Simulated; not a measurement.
**Th3Sb4: do the settings matter for the field gradients?**

Cell: a COD entry (the entry's cell lengths or inner coordinates differ somewhat from later room-temperature determinations), taken as it stands.

```cif
data_Th3Sb4
_symmetry_space_group_name_H-M 'I-43d'
_symmetry_Int_Tables_number 220
_cell_length_a 9.3720
_cell_length_b 9.3720
_cell_length_c 9.3720
_cell_angle_alpha 90.000
_cell_angle_beta 90.000
_cell_angle_gamma 90.000
loop_
_atom_site_label
_atom_site_type_symbol
_atom_site_symmetry_multiplicity
_atom_site_Wyckoff_symbol
_atom_site_fract_x
_atom_site_fract_y
_atom_site_fract_z
Th Th 12 a 0.3750 0.0000 0.2500
Sb Sb 16 c 0.0833 0.0833 0.0833
```

One atom of each set is listed; the run and its k-mesh use a cell of 14 atoms with edges of 8.12, 8.12, 8.12 Å.

Reference run. Level of theory: DFT, PBE, plane waves and PAW, scalar-relativistic, 420 eV cutoff, Γ-centred 5×5×5 k-points, Fermi–Dirac smearing 0.05 eV.

(1) The input is changed as follows: `scf.occupations`: {method: fermi_dirac, width: 0.05} → {method: fixed}; `scf.max_iter`: not typed → 60. What happens to V_zz (10²¹ V/m²) and η?

Answers

(1) 

```tsv
site	V_zz reference	η reference	V_zz changed	η changed
Th	-2.81	0.00	-2.81	0.00
Sb	-4.16	0.00	-4.12	0.00
```

The largest change of V_zz is on Sb, from -4.16 to -4.12. In per cent, |V_zz| changes by 0 on Th, -1 on Sb (all sites that start above 2). SCF iterations: 7 and 7. The changed input holds fixed occupations, which suit only a cell with a gap, which doesn't reach the result here.

On the reference run: The largest force is 0.3 eV/Å, so the atoms aren't at the calculated equilibrium and relaxing them would move these values. With no gap above 0.1 eV, as in a metal, the gradients converge slowly in k; expect changes of a tenth or more on a denser mesh. Spin–orbit coupling is left out, which shifts gradients on Th by tens of per cent. With these PAW files V_zz is typically within 2 to 3 % of all-electron values, but misses above 10 % occur on Sb. Semilocal functionals make gaps too small and can close them, so the real compound need not be a metal.

Of two timed runs behind this (inputs of 14 atoms), the shorter needed 82 s of wall time and the longer 85 s, on one thread of Arm Neoverse V2. Launch command: `dft run input.yaml --threads 1 --pin off --max-ram 3072MiB --backend cpu --events-out ev --progress --plain --runs-dir out`. The hosts were shared with other jobs. The program was a development build.
